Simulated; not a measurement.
Ba2HfO4, space group I4/mmm, a dry run that shows the plan

Run with the program's Python interface.

`plan.py`
```python
'''What the engine would do for Ba2HfO4, without solving.'''

import warnings

import dft as az
import numpy as np

warnings.simplefilter('ignore', az.DeckWarning)

vectors = np.array([
    [-2.080295, 2.080295, 6.777895],
    [2.080295, -2.080295, 6.777895],
    [2.080295, 2.080295, -6.777895],
])
crystal = (
    az.Lattice.of(vectors)
    .atom('Ba', [0.352562, 0.352562, 0.0])
    .atom('Ba', [0.647438, 0.647438, 0.0])
    .atom('Hf', [0.0, 0.0, 0.0])
    .atom('O', [0.5, 0.0, 0.5])
    .atom('O', [0.0, 0.5, 0.5])
    .atom('O', [0.154612, 0.154612, 0.0])
    .atom('O', [0.845388, 0.845388, 0.0])
)

calculation = crystal.calculation()
calculation = calculation.occupations('Fixed')
calculation = calculation.basis(41 * az.Ry).kpoints(mesh=(6, 6, 6))
calculation = calculation.functional('pbesol')
session = calculation.session()
print('features:', ', '.join(session.active_features))
print('SCF threshold (eV):', session.dr2_threshold)
planned = session.plan(dry_run=True)
told = planned.describe()
for name in ('ecut_ev', 'ecutrho_ev', 'n_bands', 'nominal_top_band', 'n_pw_range', 'fft_dense', 'fft_smooth', 'n_sym_ops', 'cell_volume_ang3'):
    print(f'{name:18s} {told[name]}')
print('irreducible k-points and weights')
for k, weight in zip(told.kpoints_frac, told.kweights):
    print(f'  {k[0]:8.4f} {k[1]:8.4f} {k[2]:8.4f}  {weight:.5f}')
```

```console
$ python plan.py
features: AnyPaw, Paw, PbeFamilyXc, StepOccupations
SCF threshold (eV): 1e-07
ecut_ev            557.833418042754
ecutrho_ev         2231.333672171016
n_bands            42
nominal_top_band   35
n_pw_range         [3462, 3564]
fft_dense          [36, 36, 60]
fft_smooth         [36, 36, 60]
n_sym_ops          16
cell_volume_ang3   117.32881340236125
irreducible k-points and weights
    0.0000   0.0000   0.0000  0.00463
    0.0000   0.0000   0.1667  0.01852
    0.0000   0.0000   0.3333  0.01852
    0.0000   0.0000  -0.5000  0.00926
    0.0000   0.1667   0.0000  0.03704
    0.0000   0.1667   0.1667  0.07407
    0.0000   0.1667   0.3333  0.07407
    0.0000   0.3333   0.0000  0.03704
    0.0000   0.3333   0.1667  0.07407
    0.0000   0.3333   0.3333  0.03704
    0.0000   0.3333  -0.1667  0.03704
    0.0000  -0.5000   0.0000  0.01852
    0.0000  -0.5000   0.1667  0.07407
    0.1667   0.1667   0.1667  0.03704
    0.1667   0.1667   0.3333  0.01852
    0.1667   0.1667  -0.1667  0.00926
    0.1667   0.3333   0.1667  0.03704
    0.1667   0.3333  -0.3333  0.03704
    0.1667  -0.5000  -0.5000  0.03704
    0.1667  -0.5000  -0.3333  0.03704
    0.1667  -0.3333   0.3333  0.03704
    0.1667  -0.3333  -0.5000  0.07407
    0.1667  -0.1667   0.1667  0.01852
    0.1667  -0.1667   0.3333  0.03704
    0.1667  -0.1667  -0.5000  0.01852
    0.3333   0.3333  -0.3333  0.00926
    0.3333  -0.5000  -0.5000  0.03704
    0.3333  -0.3333   0.3333  0.01852
    0.3333  -0.3333  -0.5000  0.01852
   -0.5000  -0.5000  -0.5000  0.00463
```

The structure comes from a database and needn't be a stable phase.

Timing: the run behind this (7 atoms in its input) took 1 s of wall time on one thread of AMD EPYC 7R43 (Zen 3). The host was shared, and the program was a development build.
